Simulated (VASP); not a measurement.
# LiH2N (Fddd) in VASP: electric field gradients with PBE

Aim: the electric field gradients of LiH2N with PBE.

All numbers are computed with VASP 6.6.1; they aren't measurements. Logs are shortened: lines on timing, memory, paths and dates and some standing lists are left out, and cuts for length are marked.

## Step 1: Starting point

The structure is orthorhombic, space group Fddd (No. 70). The conventional cell has a = 6.852 Å, b = 6.909 Å, c = 10.727 Å, α = 90.00°, β = 90.00°, γ = 90.00°. Li (site symmetry 2) has 4 N at 2.08 to 2.23 Å and 2 H at 2.21 Å as nearest neighbours. H (site symmetry 1) is surrounded by 1 N at 1.03 Å. N (site symmetry 2) is surrounded by 2 H at 1.03 Å.

Measurements of this composition are mostly on another form, of space group No. 82.

## Step 2: Electric field gradients, PBE

Contents of INCAR:

```
  PREC = Accurate
  ENCUT = 520
  EDIFF = 1E-8
  ISMEAR = -1
  SIGMA = 0.02
  LREAL = Auto
  LASPH = T
  NELM = 80
  ALGO = Fast
  ISIF = 2
  LWAVE = F
  LCHARG = F
  GGA = PE
  LEFG = T
  NBANDS = 34
```

Contents of KPOINTS:

```
regular mesh
0
Gamma
  6 6 6
```

Contents of POSCAR:

```
LiH2N
1.0
    0.0000000000      3.4544300000      5.3633600000
    3.4259010000      0.0000000000      5.3633600000
    3.4259010000      3.4544300000      0.0000000000
Li H N
4 8 4
Direct
    0.6175310000      0.6175310000      0.3824690000
    0.3824690000      0.3824690000      0.6175310000
    0.6324690000      0.6324690000      0.8675310000
    0.8675310000      0.8675310000      0.6324690000
    0.6945220000      0.2239260000      0.9714070000
    0.2239260000      0.6945220000      0.1101450000
    0.1101450000      0.9714070000      0.2239260000
    0.9714070000      0.1101450000      0.6945220000
    0.5554780000      0.0260740000      0.2785930000
    0.0260740000      0.5554780000      0.1398550000
    0.1398550000      0.2785930000      0.0260740000
    0.2785930000      0.1398550000      0.5554780000
    0.7394760000      0.2605240000      0.7394760000
    0.2605240000      0.7394760000      0.2605240000
    0.5105240000      0.9894760000      0.5105240000
    0.9894760000      0.5105240000      0.9894760000
```

Potentials or basis: VASP PAW PBE potentials, release 64 (Li_sv, H, N).

The run is started by

```console
cat potpaw_PBE.64/Li_sv/POTCAR potpaw_PBE.64/H/POTCAR potpaw_PBE.64/N/POTCAR > POTCAR
mpirun -np 1 vasp_std > vasp.out
```

OUTCAR:

```text
PREC = Accurate
   ENCUT = 520
   EDIFF = 1E-8
   ISMEAR = -1
   LREAL = Auto
   LASPH = T
   NELM = 80
   ISIF = 2
   GGA = PE

 ion  position               nearest neighbor table
   1  0.618  0.618  0.382-  13 2.08  14 2.08   3 2.44   3 2.44   2 2.52
   2  0.382  0.382  0.618-  13 2.08  14 2.08   4 2.44   4 2.44   1 2.52
   3  0.632  0.632  0.868-  15 2.08  16 2.08   1 2.44   1 2.44   4 2.52
   4  0.868  0.868  0.632-  15 2.08  16 2.08   2 2.44   2 2.44   3 2.52
   5  0.695  0.224  0.971-  13 1.03
   6  0.224  0.695  0.110-  14 1.03
   7  0.110  0.971  0.224-  14 1.03
   8  0.971  0.110  0.695-  13 1.03
   9  0.555  0.026  0.279-  15 1.03
  10  0.026  0.555  0.140-  16 1.03
  11  0.140  0.279  0.026-  16 1.03
  12  0.279  0.140  0.555-  15 1.03
  13  0.739  0.261  0.739-   5 1.03   8 1.03   1 2.08   2 2.08
  14  0.261  0.739  0.261-   6 1.03   7 1.03   1 2.08   2 2.08
  15  0.511  0.989  0.511-   9 1.03  12 1.03   3 2.08   4 2.08
  16  0.989  0.511  0.989-  10 1.03  11 1.03   3 2.08   4 2.08

  LATTYP: Found a face centered orthorhombic cell.
 ALAT       =     6.8518020000
 B/A-ratio  =     1.0083274444
 C/A-ratio  =     1.5655326876

  Lattice vectors:

 A1 = (   0.0000000000,   3.4544300000,   5.3633600000)
 A2 = (   3.4259010000,   0.0000000000,   5.3633600000)
 A3 = (   3.4259010000,   3.4544300000,   0.0000000000)

Analysis of symmetry for initial positions (statically):
=====================================================================
 Subroutine PRICEL returns:
 Original cell was already a primitive cell.

 Routine SETGRP: Setting up the symmetry group for a
 face centered orthorhombic supercell.

 Subroutine GETGRP returns: Found  8 space group operations
 (whereof  4 operations were pure point group operations)
 out of a pool of  8 trial point group operations.

The static configuration has the point symmetry D_2 .
 The point group associated with its full space group is D_2h.

Analysis of symmetry for dynamics (positions and initial velocities):
=====================================================================
 Subroutine PRICEL returns:
 Original cell was already a primitive cell.

 Routine SETGRP: Setting up the symmetry group for a
 face centered orthorhombic supercell.

 Subroutine GETGRP returns: Found  8 space group operations
 (whereof  4 operations were pure point group operations)
 out of a pool of  8 trial point group operations.

The dynamic configuration has the point symmetry D_2 .
 The point group associated with its full space group is D_2h.

 Subroutine INISYM returns: Found  8 space group operations
 (whereof  4 operations are pure point group operations),
 and found     1 'primitive' translations

----------------------------------------------------------------------------------------

                                     Primitive cell

  volume of cell :     126.9457

  direct lattice vectors                    reciprocal lattice vectors
     0.000000000  3.454430000  5.363360000    -0.145947008  0.144741680  0.093225142
     3.425901000  0.000000000  5.363360000     0.145947008 -0.144741680  0.093225142
     3.425901000  3.454430000  0.000000000     0.145947008  0.144741680 -0.093225142

  length of vectors
     6.379554617  6.364151801  4.865170530     0.225702481  0.225702481  0.225702481

  position of ions in fractional coordinates (direct lattice)
     0.617531000  0.617531000  0.382469000
     0.382469000  0.382469000  0.617531000
     0.632469000  0.632469000  0.867531000
     0.867531000  0.867531000  0.632469000
     0.694522000  0.223926000  0.971407000
     0.223926000  0.694522000  0.110145000
[... 8 lines left out ...]
     0.510524000  0.989476000  0.510524000
     0.989476000  0.510524000  0.989476000

  ion indices of the primitive-cell ions
   primitive index   ion index
                 1           1
[... 91 lines left out ...]
   IBRION =     -1    ionic relax: 0-MD 1-quasi-New 2-CG
   NFREE  =      0    steps in history (QN), initial steepest desc. (CG)
   ISIF   =      2    stress and relaxation
   ISYM   =      2    0-nonsym 1-usesym 2-fastsym
   POTIM  = 0.5000    time-step for ionic-motion
   TEBEG  =    0.0;   TEEND  =   0.0 temperature during run
   PSTRESS=    0.0 pullay stress
   NELECT =      40.0000    total number of electrons
   NUPDOWN=      -1.0000    fix difference up-down
   EMIN   =  10.00;   EMAX   =-10.00  energy-range for DOS
   EFERMI =   0.00;   METHOD = LEGACY
   ISMEAR =    -1;   SIGMA  =   0.02  broadening in eV -4-tet -1-fermi 0-gaus
   EFERMI_NEDOS =   21; number of points for ismear=-14 and -15
   IALGO  =     68    algorithm
   IMIX   =      4    mixing-type and parameters
     AMIX     =   0.40;   BMIX     =  1.00
     AMIX_MAG =   1.60;   BMIX_MAG =  1.00
  volume/ion in A,a.u.               =       7.93        53.54
  Fermi-wavevector in a.u.,A,eV,Ry     =   1.114009  2.105172 16.885055  1.241017
  Thomas-Fermi vector in A             =   2.250600
   LORBIT       =      0    0 simple, 1 ext, 2 COOP (PROOUT), +10 PAW based schemes
   GGA     = PE    functional components
   LHFCALC =     F    Hartree Fock is set to
   AEXX    =    0.0000 exact exchange contribution
   IVDW    =     0    specifies the selected vdW correction
   LEPSILON=     F    determine dielectric tensor
   LRPA    =     F    only Hartree local field effects (RPA)
 non-spin polarized calculation
 RMM-DIIS sequential band-by-band and
  energy-cutoff  :      520.00
  volume of cell :      126.95
 maximum number of plane-waves:      3440
   NGX = 23   NGY = 23   NGZ = 19

 number of electron      40.0000010 magnetization

 Free energy of the ion-electron system (eV)
  ---------------------------------------------------
  ext. energy  EPLUGINS =         0.00000000
  ---------------------------------------------------
  free energy    TOTEN  =       -76.19613090 eV

  energy without entropy =      -76.19613090  energy(sigma->0) =      -76.19613090

 E-fermi :   0.3972     XC(G=0):  -8.4550

 val. band max:       -0.1615809414   @ k =   0.0000   0.0000   0.0000
 cond. band min:       3.2154979619   @ k =   0.0000   0.0000   0.0000
 fundamental gap:      3.3770789033
 Fermi energy:         0.3972211961

 k-point     1 :       0.0000    0.0000    0.0000
  band No.  band energies     occupation
      1     -43.5243      2.00000
      2     -43.4973      2.00000
      3     -43.4571      2.00000
      4     -43.4349      2.00000
      5     -15.1847      2.00000
      6     -14.6066      2.00000
[... 829 lines left out ...]
     31      10.9089      0.00000
     32      10.9644      0.00000

 [... further k-points ...]

 [bands above 32 left out]

------------------------ aborting loop because EDIFF is reached ----------------------------------------

  FORCE on cell =-STRESS in cart. coord.  units (eV):
  Direction    XX          YY          ZZ          XY          YZ          ZX
  --------------------------------------------------------------------------------------
  -------------------------------------------------------------------------------------
  Total       -0.4411211      0.2954675     -0.7662500      0.0000000      0.0000000      0.0000000
  in kB       -5.5673729      3.7290836     -9.6708119      0.0000000      0.0000000      0.0000000
  external PRESSURE =      -3.8363671 kB  Pullay stress =       0.0000000 kB

 VOLUME and BASIS-vectors are now :
 -----------------------------------------------------------------------------
  energy-cutoff  :      520.00
  volume of cell :      126.95
      direct lattice vectors                 reciprocal lattice vectors
     0.000000000  3.454430000  5.363360000    -0.145947008  0.144741680  0.093225142
     3.425901000  0.000000000  5.363360000     0.145947008 -0.144741680  0.093225142
     3.425901000  3.454430000  0.000000000     0.145947008  0.144741680 -0.093225142

 POSITION                                       TOTAL-FORCE (eV/Angst)
 -----------------------------------------------------------------------------------
      3.42590      3.45443      6.62408        -0.000000     -0.000000     -0.018959
      3.42590      3.45443      4.10264        -0.000000     -0.000000      0.018959
      5.13885      5.18164      6.78432        -0.000000     -0.000000      0.018959
      5.13885      5.18164      9.30576        -0.000000     -0.000000     -0.018959
      4.09509      5.75484      4.92597        -0.021540     -0.038555     -0.027251
      2.75671      1.15402      4.92597         0.021540      0.038555     -0.027251
[... 8 lines left out ...]
      5.13885      3.52714      8.04504        -0.000000      0.157791     -0.000000
      5.13885      6.83615      8.04504        -0.000000     -0.157791     -0.000000
 -----------------------------------------------------------------------------------
    total drift:                                0.000000      0.000000     -0.000000

  FREE ENERGIE OF THE ION-ELECTRON SYSTEM (eV)
  ---------------------------------------------------
  free  energy   TOTEN  =       -76.1961308993 eV

  energy  without entropy=      -76.1961308993  energy(sigma->0) =      -76.19613090

 Electric field gradients (V/A^2)
---------------------------------------------------------------------
 ion       V_xx      V_yy      V_zz      V_xy      V_xz      V_yz
---------------------------------------------------------------------
   1       0.362    -0.247    -0.115    -0.306     0.000     0.000
   2       0.363    -0.246    -0.117     0.311     0.001     0.001
   3       0.362    -0.247    -0.115    -0.306     0.000     0.000
   4       0.363    -0.246    -0.117     0.311     0.001     0.001
   5       5.744     3.058    -8.801    21.365   -16.683   -14.101
   6       5.743     3.057    -8.801    21.365    16.681    14.099
[... 8 lines left out ...]
  15      24.573     3.026   -27.599     0.002   -56.144     0.001
  16      24.574     3.026   -27.600     0.002    56.146     0.001
---------------------------------------------------------------------

 Electric field gradients after diagonalization (V/A^2)
 (convention: |V_zz| > |V_xx| > |V_yy|)
----------------------------------------------------------------------
 ion       V_xx      V_yy      V_zz     asymmetry (V_yy - V_xx)/ V_zz
----------------------------------------------------------------------
   1      -0.375    -0.115     0.490       0.530
   2      -0.377    -0.117     0.494       0.527
   3      -0.375    -0.115     0.490       0.530
   4      -0.377    -0.117     0.494       0.527
   5     -19.730   -16.623    36.352       0.085
   6     -19.728   -16.622    36.350       0.085
[... 8 lines left out ...]
  15      60.396     3.026   -63.421       0.905
  16      60.397     3.026   -63.424       0.905
----------------------------------------------------------------------

           NMR quadrupolar parameters

 Cq : quadrupolar parameter    Cq=e*Q*V_zz/h
 eta: asymmetry parameters     (V_yy - V_xx)/ V_zz
 Q  : nuclear electric quadrupole moment in mb (millibarn)
----------------------------------------------------------------------
 ion       Cq(MHz)       eta       Q (mb)
----------------------------------------------------------------------
   1       0.001       0.530       1.000
   2       0.001       0.527       1.000
   3       0.001       0.530       1.000
   4       0.001       0.527       1.000
   5       0.088       0.085       1.000
   6       0.088       0.085       1.000
[... 8 lines left out ...]
  15      -0.153       0.905       1.000
  16      -0.153       0.905       1.000
----------------------------------------------------------------------
```

It took 21 min on 1 thread of Intel Xeon Platinum 8375C at 2.90GHz (Ice Lake), shared host; peak memory 0.34 GiB.

What came out:

* Free energy: -76.1961 eV
* Largest force: 0.158 eV/Å
* Band gap on the k mesh: 3.38 eV, direct

Forces on the atoms (eV/Å):
```
Li   0.000  0.000 -0.019
Li   0.000  0.000  0.019
Li   0.000  0.000  0.019
Li   0.000  0.000 -0.019
H   -0.022 -0.039 -0.027
H    0.022  0.039 -0.027
H   -0.022  0.039  0.027
H    0.022 -0.039  0.027
H    0.022  0.039  0.027
H   -0.022 -0.039  0.027
H    0.022 -0.039 -0.027
H   -0.022  0.039 -0.027
N    0.000 -0.158  0.000
N    0.000  0.158  0.000
N    0.000  0.158  0.000
N    0.000 -0.158  0.000
```

Levels at points of the mesh, in eV from the valence-band top:
```csv
k point,band 17,band 18,band 19,band 20,band 21,band 22,band 23,band 24
"(0.00, 0.00, 0.00)",-1.35,-0.80,-0.38,0.00,3.38,5.14,5.62,6.16
"(0.50, 0.00, 0.00)",-1.07,-0.68,-0.58,-0.09,4.89,6.11,6.94,6.96
"(0.50, 0.50, 0.00)",-0.89,-0.89,-0.39,-0.39,4.68,4.68,4.88,4.88
"(0.50, 0.00, 0.50)",-1.09,-1.09,-0.07,-0.07,5.65,5.65,8.03,8.03
"(0.00, 0.50, 0.50)",-0.69,-0.69,-0.35,-0.35,6.36,6.36,6.64,6.64
```

Electric field gradients, principal values (V/Å²):
| atom | Vxx | Vyy | Vzz |
| --- | --- | --- | --- |
| 1 Li | -0.115 | -0.375 | 0.490 |
| 2 Li | -0.117 | -0.377 | 0.494 |
| 3 Li | -0.115 | -0.375 | 0.490 |
| 4 Li | -0.117 | -0.377 | 0.494 |
| 5 H | -16.623 | -19.730 | 36.352 |
| 6 H | -16.622 | -19.728 | 36.350 |
| 7 H | -16.623 | -19.728 | 36.351 |
| 8 H | -16.622 | -19.730 | 36.352 |
| 9 H | -16.623 | -19.730 | 36.352 |
| 10 H | -16.622 | -19.728 | 36.350 |
| 11 H | -16.623 | -19.728 | 36.351 |
| 12 H | -16.622 | -19.730 | 36.352 |
| 13 N | 3.026 | 60.396 | -63.421 |
| 14 N | 3.026 | 60.397 | -63.424 |
| 15 N | 3.026 | 60.396 | -63.421 |
| 16 N | 3.026 | 60.397 | -63.424 |

Caveat: the cutoff is under 1.25 times the usual one of these potentials, so pressure, stress and relaxed cells hold a basis-set (Pulay) error. Expect the measured gap to be larger: semilocal functionals such as PBE lack the derivative discontinuity.
